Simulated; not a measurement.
## SnP₂O₇: 119Sn Mössbauer parameters

Cell: a computed structure from the Materials Project (it need not be an observed phase), atoms as given.

Space group Pa-3 (No. 205); a = 8.3503 Å.

```csv
site,Wyckoff,site symmetry,x,y,z
Sn,4a,.-3.,0.0000,0.5000,0.5000
P,8c,.3.,0.3900,0.1100,0.8900
O13,4b,.-3.,0.5000,0.0000,0.0000
O17,24d,1,0.9481,0.2187,0.0940
```

One atom of each set is listed.

Computed with an electronic-structure code: DFT, PBE, plane waves and PAW, scalar-relativistic, 420 eV cutoff, Γ-centred 3×3×3 k-points, Fermi–Dirac smearing 0.02 eV.

Isomer shifts (against SnO₂) follow from the electron density at the nucleus, δ = α(ρ − ρ₀), with α = 0.099 mm s⁻¹ a₀³ and ρ₀ = 183191.44 a₀⁻³ from a line fitted to 8 measured compounds at this level of theory (rms miss 0.12 mm/s). ΔE_Q = ½eQV_zz(1 + η²/3)^½ with Q = -0.132 b for the 23.9 keV state.

**Question.** Where do the absorption lines lie?

**Answer.** Sn (4 atoms a cell): δ = -0.58, |ΔE_Q| = 0.10 mm/s, a doublet too narrow to resolve, seen as one line at -0.58 mm/s.

Without spin–orbit coupling (the program notes it for Sn) the gradients can shift by some per cent, and by up to a factor of two, as the program warns. Shifts outside the range of the fitted compounds (-0.5 to 3.2 mm/s for Sn) are extrapolations.

Timing: a run of the calculation behind this (40 atoms in its input) took 68 s on one thread of Arm Neoverse V1. The command was `dft run input.yaml --threads 1 --pin off --max-ram 2560MiB --backend cpu --events-out ev --progress --plain --runs-dir out`. The host was shared with other jobs. The program was a development build.
